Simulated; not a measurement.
**Co and its substituted relatives**

These are results of an electronic-structure code, DFT PBE, scalar-relativistic, plane waves, PAW, not measurements. (420 eV cutoff, 18×18×10 k-mesh, Gaussian smearing of 0.10 eV, collinear spin)

The relaxed crystal:

```
CELL_PARAMETERS angstrom
2.49214 0.00000 0.00000
-1.24607 2.15826 0.00000
0.00000 0.00000 4.03374
ATOMIC_POSITIONS crystal
Co 0.66667 0.33333 0.25000
Co 0.33333 0.66667 0.75000
```

Each substitution replaces an element on all its sites; cell and atoms are then relaxed within the symmetry of the start. The crystals needn't be the stable forms of their compositions. Mesh and smearing follow each crystal's size and gap, and collinear spin was kept, from parallel moments, in Co, Ni alone; the others ran without spin polarisation.

Energies of formation count from the elements' standard states in the same functional (gases as molecules, bromine and mercury as crystals, carbon as graphite, phosphorus as black phosphorus), at zero temperature and without zero-point motion.

Spin-orbit coupling is left out, which matters for the bands and energies of heavy elements.

Rank these by volume per atom, smallest first.
A. Ni (Co→Ni)
B. Ba (Co→Ba)
C. Ir (Co→Ir)
D. Cd (Co→Cd)
E. Co (the start)
F. Ca (Co→Ca)
G. Rh (Co→Rh)

E (10.85 Å³), A (10.91 Å³), G (14.10 Å³), C (14.56 Å³), D (22.89 Å³), F (42.36 Å³), B (63.48 Å³).

Rank them by formation energy in this structure, most negative first. Some lie within 10 meV/atom of each other, which is a tie at this accuracy.
A. Ba (Co→Ba)
B. Rh (Co→Rh)
C. Ca (Co→Ca)
D. Ni (Co→Ni)
E. Co (the start)
F. Cd (Co→Cd)
G. Ir (Co→Ir)

F (-0.002 eV/atom), E (-0.001 eV/atom), C (0.004 eV/atom), A (0.013 eV/atom), D (0.028 eV/atom), B (0.037 eV/atom), G (0.077 eV/atom).

Time and hardware: 14 of the runs behind this needed 2.7 s to 2 min of wall time each (median 11 s), on 1 to 4 threads of various AMD EPYC and Intel Xeon processors (where recorded). Launch command of the longest: `dft run input.yaml --threads 1 --pin off --max-ram 2560MiB --backend cpu --events-out ev --progress --plain --runs-dir out`. Some hosts were shared with other jobs. The program was a development build.
